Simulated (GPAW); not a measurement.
# DyAl (Pm-3m) in GPAW: convergence with smearing function

Aim: find how far smearing function must go before the results for DyAl settle, at PBE. This setting moves, with any that are tied to it; all else stays.

Program: GPAW 26.7.0. These are calculated values, not measurements. Logs are shortened: lines on timing, memory, paths and dates and some standing lists are left out, and cuts for length are marked. The log counts tension as positive stress, the text compression.

### Step 1. Starting point

Symmetry: Pm-3m, No. 221, cubic system. The conventional cell has a = 3.584 Å, b = 3.584 Å, c = 3.584 Å, α = 90.00°, β = 90.00°, γ = 90.00°. Dy (site symmetry m-3m) is surrounded by 8 Al at 3.10 Å. Around Al (site symmetry m-3m) lie 8 Dy at 3.10 Å.

The cell comes from a database or a generator and needn't be the stable form of this composition.

### Step 2. With smearing function fermi-dirac

Input file run.py:

```python
from ase.dft.bandgap import bandgap
from ase.io import read, write
from ase.units import GPa
from gpaw import GPAW, PW

atoms = read('DyAl.xyz')
atoms.set_initial_magnetic_moments([5.0, 0.0])

calc = GPAW(mode=PW(800),
            xc='PBE',
            kpts={'size': (6, 6, 6), 'gamma': True},
            occupations={'name': 'fermi-dirac', 'width': 0.1},
            nbands=25,
            convergence={'density': 1e-05, 'energy': 1e-05},
            maxiter=100,
            txt='gpaw.txt')
atoms.calc = calc
energy = atoms.get_potential_energy()
forces = atoms.get_forces()
stress = atoms.get_stress()
calc.write('gs.gpw')
write('result.traj', atoms)
print(f'Energy: {energy:.6f} eV')
print('Forces (eV/A):')
print(forces.round(4))
print('Stress (GPa):', (stress / GPa).round(3))
print('Moments:', calc.get_magnetic_moments().round(3))
print('Fermi level:', round(calc.get_fermi_level(), 4), 'eV')
print(f'Gap: {bandgap(calc)[0]:.4f} eV, direct: {bandgap(calc, direct=True)[0]:.4f} eV')
```

Input file DyAl.xyz:

```xyz
2
Lattice="3.5835634000 0.0000000000 0.0000000000 0.0000000000 3.5835634000 0.0000000000 0.0000000000 0.0000000000 3.5835634000" Properties=species:S:1:pos:R:3 pbc="T T T"
Dy     1.7917817000      1.7917817000      1.7917817000
Al     0.0000000000      0.0000000000      0.0000000000
```

Potentials or basis: GPAW PAW data sets (gpaw-data 1.2.1), pw.

On the command line:

```bash
> OMP_NUM_THREADS=1 python run.py
```

gpaw.txt:

```text
__  _  _
 | _ |_)|_||  |
 |__||  | ||/\| - 26.7.0

Input parameters:
  mode=PW(ecut=800.0),
  convergence={'density': 1e-05, 'energy': 1e-05},
  kpts=MonkhorstPack(size=(6, 6, 6), gamma=True),
  maxiter=100,
  nbands=25,
  occupations=Occupations(name='fermi-dirac', width=0.1),
  xc=XC(name='PBE')

Diagonalizing LCAO Hamiltonian
Converting LCAO to pw mode
   .--------.
  /|        |
 * |        |
 | |   Dy   |
 | .--------.
 |/        /
 Al-------*

Atoms  # Å, Bohr magnetons
|   | symbol |        x |        y |        z |    initial magnetic moments |
|---|--------|----------|----------|----------|-----------------------------|
| 0 |     Dy | 1.791782 | 1.791782 | 1.791782 | ( 0.0000,  0.0000,  5.0000) |
| 1 |     Al | 0.000000 | 0.000000 | 0.000000 | ( 0.0000,  0.0000,  0.0000) |

Unit cell  # Å
| periodic |        x |        y |        z |  lengths |    angles |
|----------|----------|----------|----------|----------|-----------|
|      yes | 3.583563 | 0.000000 | 0.000000 | 3.583563 | 90.000000 |
|      yes | 0.000000 | 3.583563 | 0.000000 | 3.583563 | 90.000000 |
|      yes | 0.000000 | 0.000000 | 3.583563 | 3.583563 | 90.000000 |

Number of symmetries: 48
Symmetry operations  # r_c * U_cc + t_c -> r_c
|    | kind |            matrix            |
|----|------|------------------------------|
|  0 |  E   |  1, 0, 0,  0, 1, 0,  0, 0, 1 |
|  1 |  σ   |  1, 0, 0,  0, 1, 0,  0, 0,-1 |
|  2 |  σ   |  1, 0, 0,  0, 0, 1,  0, 1, 0 |
|  3 |  C4  |  1, 0, 0,  0, 0, 1,  0,-1, 0 |
|  4 |  C4  |  1, 0, 0,  0, 0,-1,  0, 1, 0 |
|  5 |  σ   |  1, 0, 0,  0, 0,-1,  0,-1, 0 |
|  6 |  σ   |  1, 0, 0,  0,-1, 0,  0, 0, 1 |
|  7 |  C2  |  1, 0, 0,  0,-1, 0,  0, 0,-1 |
|  8 |  σ   |  0, 1, 0,  1, 0, 0,  0, 0, 1 |
|  9 |  C2  |  0, 1, 0,  1, 0, 0,  0, 0,-1 |
| 10 |  C3  |  0, 1, 0,  0, 0, 1,  1, 0, 0 |
| 11 |  S6  |  0, 1, 0,  0, 0, 1, -1, 0, 0 |
| 12 |  S6  |  0, 1, 0,  0, 0,-1,  1, 0, 0 |
| 13 |  C3  |  0, 1, 0,  0, 0,-1, -1, 0, 0 |
| 14 |  C4  |  0, 1, 0, -1, 0, 0,  0, 0, 1 |
| 15 |  S4  |  0, 1, 0, -1, 0, 0,  0, 0,-1 |
| 16 |  C3  |  0, 0, 1,  1, 0, 0,  0, 1, 0 |
| 17 |  S6  |  0, 0, 1,  1, 0, 0,  0,-1, 0 |
| 18 |  σ   |  0, 0, 1,  0, 1, 0,  1, 0, 0 |
| 19 |  C4  |  0, 0, 1,  0, 1, 0, -1, 0, 0 |
| 20 |  C2  |  0, 0, 1,  0,-1, 0,  1, 0, 0 |
| 21 |  S4  |  0, 0, 1,  0,-1, 0, -1, 0, 0 |
| 22 |  S6  |  0, 0, 1, -1, 0, 0,  0, 1, 0 |
| 23 |  C3  |  0, 0, 1, -1, 0, 0,  0,-1, 0 |
| 24 |  S6  |  0, 0,-1,  1, 0, 0,  0, 1, 0 |
| 25 |  C3  |  0, 0,-1,  1, 0, 0,  0,-1, 0 |
| 26 |  C4  |  0, 0,-1,  0, 1, 0,  1, 0, 0 |
| 27 |  σ   |  0, 0,-1,  0, 1, 0, -1, 0, 0 |
| 28 |  S4  |  0, 0,-1,  0,-1, 0,  1, 0, 0 |
| 29 |  C2  |  0, 0,-1,  0,-1, 0, -1, 0, 0 |
| 30 |  C3  |  0, 0,-1, -1, 0, 0,  0, 1, 0 |
| 31 |  S6  |  0, 0,-1, -1, 0, 0,  0,-1, 0 |
| 32 |  C4  |  0,-1, 0,  1, 0, 0,  0, 0, 1 |
| 33 |  S4  |  0,-1, 0,  1, 0, 0,  0, 0,-1 |
| 34 |  S6  |  0,-1, 0,  0, 0, 1,  1, 0, 0 |
| 35 |  C3  |  0,-1, 0,  0, 0, 1, -1, 0, 0 |
| 36 |  C3  |  0,-1, 0,  0, 0,-1,  1, 0, 0 |
| 37 |  S6  |  0,-1, 0,  0, 0,-1, -1, 0, 0 |
| 38 |  σ   |  0,-1, 0, -1, 0, 0,  0, 0, 1 |
| 39 |  C2  |  0,-1, 0, -1, 0, 0,  0, 0,-1 |
| 40 |  σ   | -1, 0, 0,  0, 1, 0,  0, 0, 1 |
[... 105 lines left out ...]

Reference energy: -337417.877619  # eV

eigensolver:
  PPCG
  Converge bands: occupied
  niter=2

density mixing:
  MSR1-Mixer
  Pratt-step length: 0.05
  Maximum mixing coefficient: 0.75
  Old densities: 10
  SVD Regularization: 0.005
  Good broyden scale: 1.0
  Trust region scale: 1.0
  Backstep threshold: 4.0
  History deletion threshold: 6.0
  Fourier metric: weight=20.0, sigma=0.015

occupation numbers:
  Fermi-Dirac:
    width: 0.1000  # eV

poisson solver:
  ecut: 6400.0  # eV

xc functional:
  name: PBE with 2 nearest neighbor stencil

convergence criteria:
- Maximum integral of absolute [dens]ity change: 1e-05 electrons / valence electron
- Maximum [total energy] change in last 3 cyles: 1e-05 eV / valence electron
- Maximum integral of absolute [eigenst]ate change: 4e-08 eV^2 / valence electron
maximum number of iterations: 100

SCF iterations
|iter     | |      energy | eigst |  dens |  magmom |
|---------|-|-------------|-------|-------|---------|
|iter:   1| |  -15.939293 | -0.20 |       |  +4.8376|
|iter:   2| |  -10.035461 | -0.85 | -0.36 |  +4.6586|
|iter:   3| |   -9.905255 | -2.76 | -0.98 |  +4.6792|
|iter:   4| |   -9.890967 | -3.55 | -1.15 |  +4.6904|
|iter:   5| |   -9.878049 | -2.89 | -1.23 |  +4.7600|
|iter:   6| |   -9.886934 | -3.43 | -1.61 |  +4.8069|
|iter:   7| |   -9.886510 | -4.44 | -1.92 |  +4.8079|
|iter:   8| |   -9.887101 | -4.84 | -2.25 |  +4.7965|
|iter:   9| |   -9.885893 | -5.19 | -2.33 |  +4.7929|
|iter:  10| |   -9.885113 | -5.32 | -2.62 |  +4.7792|
|iter:  11| |   -9.885486 | -6.12 | -2.98 |  +4.7764|
|iter:  12| |   -9.885545 | -7.30 | -3.57 |  +4.7743|
|iter:  13| |   -9.885469c| -7.23 | -3.48 |  +4.7724|
|iter:  14| |   -9.885447c| -8.25c| -4.19 |  +4.7717|
|iter:  15| |   -9.885449c| -8.46c| -4.80 |  +4.7717|
|iter:  16| |   -9.885451c| -8.35c| -5.08c|  +4.7716|

Converged in 16 steps
Energy contributions relative to reference atoms: (reference = -337417.877619)

Energy contributions:
  Kinetic:         -54.597559
  Coulomb:          50.724534
  Zero:              1.316724
  External:          0.000000
  Xc:               -7.129114
  Entropy:          -0.400071
  Spinorbit:         0.000000
  ----------------------------
  Free energy:     -10.085486
  Extrapolated:     -9.885451

dipole moment: (-6.158606, -6.158606, -6.158606)  # |e|*Ang

Total magnetic moment: (0.000000, 0.000000, 4.771593)

Local magnetic moments
|        x |        y |         z |
|----------|----------|-----------|
| 0.000000 | 0.000000 |  4.659347 |  # Dy   0
| 0.000000 | 0.000000 | -0.015744 |  # Al   1

Fermi level: 8.226
Eigenvalues  # (at kpt = [0.000, 0.000, 0.000])
| band index |      eig [eV] | occ [0-1] |      eig [eV] | occ [0-1] |
|------------|---------------|-----------|---------------|-----------|
|          0 |       -38.718 |     1.000 |       -36.653 |     1.000 |
|        ... |               |           |               |           |
|          3 |       -14.330 |     1.000 |       -12.842 |     1.000 |
|          4 |         0.502 |     1.000 |         0.619 |     1.000 |
|          5 |         4.731 |     1.000 |         8.104 |     0.772 |
|          6 |         4.731 |     1.000 |         8.104 |     0.772 |
|          7 |         4.731 |     1.000 |         8.243 |     0.455 |
|          8 |         4.738 |     1.000 |         8.243 |     0.455 |
|          9 |         4.738 |     1.000 |         8.243 |     0.455 |
|         10 |         4.738 |     1.000 |         8.260 |     0.415 |
|         11 |         4.858 |     1.000 |         8.260 |     0.415 |
|         12 |         7.715 |     0.994 |         8.260 |     0.415 |
|         13 |         7.715 |     0.994 |         8.369 |     0.193 |
|         14 |        11.882 |     0.000 |        12.094 |     0.000 |
|         15 |        11.882 |     0.000 |        12.094 |     0.000 |
|         16 |        11.882 |     0.000 |        12.094 |     0.000 |
|         17 |        12.869 |     0.000 |        13.425 |     0.000 |
|        ... |               |           |               |           |
|         24 |        22.553 |     0.000 |        22.818 |     0.000 |

No gap
No difference between direct/indirect transitions

Forces  # eV/Ang
|       x |       y |       z |
|---------|---------|---------|
| 0.00000 | 0.00000 | 0.00000 |  # Dy   0
| 0.00000 | 0.00000 | 0.00000 |  # Al   1

Stress tensor  # eV/Ang^3
|         x |         y |         z |
|-----------|-----------|-----------|
| -0.010889 |  0.000000 |  0.000000 |
|  0.000000 | -0.010889 |  0.000000 |
|  0.000000 |  0.000000 | -0.010889 |

# Writing to gs.gpw (mode='')
```

stdout:

```text
Energy: -9.885451 eV
Forces (eV/A):
[[0. 0. 0.]
 [0. 0. 0.]]
Stress (GPa): [-1.745 -1.745 -1.745  0.     0.     0.   ]
Moments: [ 4.659 -0.016]
Fermi level: 8.2256 eV
Gap: 0.0000 eV, direct: 0.0000 eV
```

Wall time 55 s (1 thread of Arm Neoverse V2, shared host); peak memory 0.22 GiB.

What came out:

| Quantity | Value |
| --- | --- |
| Free energy | -10.0855 eV |
| Pressure | 1.7 GPa |
| Band gap on the k mesh | none (metal or under the smearing width) |
| Net moment | 4.77 μB per cell |
| Site moments | Dy +4.66; Al -0.02 μB |

### Step 3. With smearing function gaussian

run.py, as its differences from that of step 2:

```diff
@@ -11,3 +11,3 @@
             kpts={'size': (6, 6, 6), 'gamma': True},
-            occupations={'name': 'fermi-dirac', 'width': 0.1},
+            occupations={'name': 'methfessel-paxton', 'order': 0, 'width': 0.1},
             nbands=25,
```

DyAl.xyz is that of step 2.

Potentials or basis: GPAW PAW data sets (gpaw-data 1.2.1), pw.

On the command line:

```bash
> OMP_NUM_THREADS=1 python run.py
```

It took 61 s on 1 thread of Arm Neoverse V2, shared host; peak memory 0.22 GiB.

It converged, with:

```
Free energy            : -9.8704 eV
Pressure               : 1.3 GPa
Band gap on the k mesh : none (metal or under the smearing width)
Net moment             : 4.82 μB per cell
Site moments           : Dy +4.68; Al -0.01 μB
```

### Step 4. With smearing function marzari-vanderbilt

run.py, as its differences from that of step 3:

```diff
@@ -11,3 +11,3 @@
             kpts={'size': (6, 6, 6), 'gamma': True},
-            occupations={'name': 'methfessel-paxton', 'order': 0, 'width': 0.1},
+            occupations={'name': 'marzari-vanderbilt', 'width': 0.1},
             nbands=25,
```

DyAl.xyz is that of step 3.

On the command line:

```bash
> OMP_NUM_THREADS=1 python run.py
```

Run time: 66 s. Hardware: 1 thread of Arm Neoverse V2, shared host; peak memory 0.22 GiB.

Results (log left out):

| Quantity | Value |
| --- | --- |
| Free energy | -9.8260 eV |
| Pressure | 1.2 GPa |
| Band gap on the k mesh | none (metal or under the smearing width) |
| Net moment | 4.85 μB per cell |
| Site moments | Dy +4.68; Al -0.01 μB |

### Step 5. With smearing function methfessel-paxton

run.py, as its differences from that of step 4:

```diff
@@ -11,3 +11,3 @@
             kpts={'size': (6, 6, 6), 'gamma': True},
-            occupations={'name': 'marzari-vanderbilt', 'width': 0.1},
+            occupations={'name': 'methfessel-paxton', 'width': 0.1, 'order': 1},
             nbands=25,
```

DyAl.xyz is that of step 4.

On the command line:

```bash
> OMP_NUM_THREADS=1 python run.py
```

Run time: 73 s. Hardware: 1 thread of Arm Neoverse V2, shared host; peak memory 0.22 GiB.

The run converged. Its results:

- Free energy: -9.8103 eV
- Pressure: 1.1 GPa
- Band gap on the k mesh: none (metal or under the smearing width)
- Net moment: 4.85 μB per cell
- Site moments: Dy +4.68; Al -0.01 μB

### Step 6. With smearing function tetrahedron-method

run.py, as its differences from that of step 5:

```diff
@@ -11,3 +11,3 @@
             kpts={'size': (6, 6, 6), 'gamma': True},
-            occupations={'name': 'methfessel-paxton', 'width': 0.1, 'order': 1},
+            occupations={'name': 'tetrahedron-method'},
             nbands=25,
```

DyAl.xyz is that of step 5.

Potentials or basis: GPAW PAW data sets (gpaw-data 1.2.1), pw.

On the command line:

```bash
> OMP_NUM_THREADS=1 python run.py
```

Wall time 83 s (1 thread of Arm Neoverse V2, shared host); peak memory 0.22 GiB.

It converged, with:

* Free energy: -9.7715 eV
* Pressure: 1.2 GPa
* Band gap on the k mesh: none (metal or under the smearing width)
* Net moment: 4.86 μB per cell
* Site moments: Dy +4.69; Al -0.01 μB

### Step 7. With smearing function improved-tetrahedron-method

run.py, as its differences from that of step 6:

```diff
@@ -11,3 +11,3 @@
             kpts={'size': (6, 6, 6), 'gamma': True},
-            occupations={'name': 'tetrahedron-method'},
+            occupations={'name': 'improved-tetrahedron-method'},
             nbands=25,
```

DyAl.xyz is that of step 6.

On the command line:

```bash
> OMP_NUM_THREADS=1 python run.py
```

Wall time 5.7 min (1 thread of Arm Neoverse V2, shared host); peak memory 0.22 GiB.

No converged result was reached.

### Step 8. Summary

| smearing function | energy less the tightest run, at zero smearing (meV/atom) | pressure (GPa) | largest site moment (μB) | SCF cycles | CPU time (s) | peak memory (GiB) |
| --- | --- | --- | --- | --- | --- | --- |
| fermi-dirac | -56.97 | 1.74 | 4.66 | 16 | 55 | 0.22 |
| gaussian | -19.99 | 1.29 | 4.68 | 18 | 61 | 0.22 |
| marzari-vanderbilt | -27.26 | 1.18 | 4.68 | 19 | 66 | 0.22 |
| methfessel-paxton | -15.00 | 1.13 | 4.68 | 21 | 73 | 0.22 |
| tetrahedron-method | 0.00 | 1.22 | 4.69 | 24 | 83 | 0.22 |
| improved-tetrahedron-method | not converged | - | - | - | - | - |

Against the tightest run, the pressure stays within 0.1 GPa from gaussian on; the largest site moment stays within 0.02 μB from gaussian on. Not settled before the last step: the energy (to 1 meV/atom). Narrower smearing needs a denser k mesh, so at a fixed mesh the narrowest width isn't the most accurate. The tightest run that finished is the yardstick and may itself not be fully converged.

Caveats: one-centre terms of the f shell are cut off; the magnetic or orbital state may not be the lowest; spin-orbit coupling is left out, which moves the levels of the heavy elements; without U or exact exchange the f levels are misplaced, which can close gaps and shift moments and volumes.
